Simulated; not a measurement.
Runs of the program on HfCo. Symmetry: Cmcm, No. 63, orthorhombic system. The conventional cell has a = 3.166 Å, b = 9.398 Å, c = 4.180 Å, α = 90.00°, β = 90.00°, γ = 90.00°. Hf (site symmetry m2m) has 7 Co at 2.58 to 2.67 Å as nearest neighbours. Around Co (site symmetry m2m) lie 7 Hf at 2.58 to 2.67 Å and 2 Co at 2.63 Å. The cell comes from a database or a generator and needn't be the stable form of this composition.

```csv
U,gap on the mesh (eV),pressure (GPa),moment (μB),largest force (eV/Å)
"Co d U = 3 eV, Hf d U = 3 eV",none,-3.3,0.00,0.08
"Co d U = 6 eV, Hf d U = 6 eV",none,9.9,(b),0.43
"Co d U = 2 eV, Hf d U = 2 eV",none,-5.9,0.00,0.09
"Co d U = 5 eV, Hf d U = 5 eV",none,4.3,0.00,(a)
"Co d U = 4 eV, Hf d U = 4 eV",none,0.0,0.00,0.13
```

Alike in all rows: task single point; level LDA+U; potentials or basis built-in PAW; spin collinear, antiferromagnetic start; cell as given; k mesh 7 × 7 × 5; cutoff (eV) 420; smearing fermi-dirac 0.05 eV.

Question: Fill in the values left out.

Answer: (a) 0.21; (b) 0.40.

Caveats: the magnetic or orbital state may not be the lowest; the PAW data sets come from PBE, with cores solved anew for the run's functional, which leaves a small shift of forces and pressure; the U is typed as a test and isn't derived for this compound; the starting moments weren't kept (some runs).

A k mesh can miss the band edges, and the runs leave out spin-orbit coupling on Hf.

A gap of «none» marks a metal or a gap under the smearing width.

Cost: 5 timed runs behind this (LDA+U single point; inputs of 4 atoms) took 2.8 to 7.7 min of wall time each (median 3.6 min), on 2 threads of Arm Neoverse V1. Launch command: `dft run input.yaml --threads 2 --pin off --max-ram 5632MiB --backend cpu --events-out ev --progress --plain --runs-dir out`. The hosts were shared, and the program was a development build.
